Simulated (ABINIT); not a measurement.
A calculation with ABINIT 10.8.3 (patched build) of MoW (native input, structure from a POSCAR):

File run.abi:

```
# Pseudopotentials
pp_dirpath "./"
pseudos "W.GGA_PBE-JTH.xml, Mo.GGA_PBE-JTH.xml"

# Structure
structure "poscar:POSCAR"
natom 2
chkprim 0
chksymtnons 0
tolsym 1.0e-6

# Plane-wave basis
ecut 16.0
pawecutdg 32.0
pawxcdev 0

# k points
kptopt 1
ngkpt 10 10 6
nshiftk 1
shiftk 0.0 0.0 0.0

# Exchange and correlation
ixc 11

# Bands and occupations
nband 18
occopt 3
tsmear 0.05 eV

# SCF cycle
nstep 100
tolvrs 1.0e-9

# Output
iomode 3
prtwf 0
prtden 0
prteig 0
prtebands 0
```

Contents of POSCAR:

```
MoW
1.0
    1.5792827000     -2.2342993900      0.0000000000
    1.5792827000      2.2342993900      0.0000000000
    0.0000000000      0.0000000000      4.4865940400
W Mo
1 1
Direct
    0.5000000000      0.5000000000      0.5000000000  W
    0.0000000000      0.0000000000      0.0000000000  Mo
```

Potentials or basis: JTH PAW PBE v2.0.

Launch:

```sh
$ abinit run.abi > log 2>&1
```

The cell comes from a database or a generator and needn't be the stable form of this composition.

Task: Write the same calculation in another form: ASE script, Cartesian positions.

Result: As run:

Contents of run.py:

```python
import json, os
import numpy as np
from ase.units import GPa
from ase.calculators.abinit import Abinit, AbinitProfile
from ase.io import read

atoms = read('MoW.xyz')

profile = AbinitProfile(command='abinit', pp_paths=[os.path.abspath('pseudos')])
params = dict(
    pps='pawxml', xc='PBE',
    chksymtnons=0,
    tolsym=1e-06,
    ecut=435.3822,
    pawecutdg=870.7644,
    pawxcdev=0,
    kptopt=1,
    ngkpt=[10, 10, 6],
    nshiftk=1,
    shiftk=[0.0, 0.0, 0.0],
    ixc=11,
    nband=18,
    occopt=3,
    tsmear=0.05,
    nstep=100,
    tolvrs=1e-09,
    prtwf=0,
    prtden=0,
)

atoms.calc = Abinit(profile=profile, directory='run', **params)
energy = atoms.get_potential_energy()
forces = atoms.get_forces()
stress = atoms.get_stress()
print(f'energy {energy:.6f} eV')
print('forces (eV/A)')
print(np.round(forces, 5))
print('stress (GPa, Voigt, tension positive)', np.round(stress / GPa, 4))
json.dump(dict(energy=energy, forces=forces.tolist(), stress=stress.tolist(), cell=atoms.cell.tolist(), frac=atoms.get_scaled_positions(wrap=False).tolist()), open('results.json', 'w'))
```

MoW.xyz

```xyz
2
Lattice="1.5792827000 -2.2342993900 0.0000000000 1.5792827000 2.2342993900 0.0000000000 0.0000000000 0.0000000000 4.4865940400" Properties=species:S:1:pos:R:3 pbc="T T T"
W      1.5792827000      0.0000000000      2.2432970200
Mo     0.0000000000      0.0000000000      0.0000000000
```

Potentials or basis: JTH PAW PBE v2.0.

Command:

```bash
$ python run.py
```

Both were run:

|  | native input, structure from a POSCAR | ASE script, Cartesian positions |
| --- | --- | --- |
| Pressure | 2.4 GPa | 2.4 GPa |
| Band gap on the k mesh | none (metal or under the smearing width) | none (metal or under the smearing width) |
| Valence electrons inside the program's atomic spheres | W 11.72; Mo 11.29 | W 11.72; Mo 11.29 |

Keys that steer only the numerical path or the files written may differ.

Two timed runs behind this (PBE single point; inputs of 2 atoms) took 37 s of wall time each, on one thread of Arm Neoverse V2. The hosts were shared with other jobs.
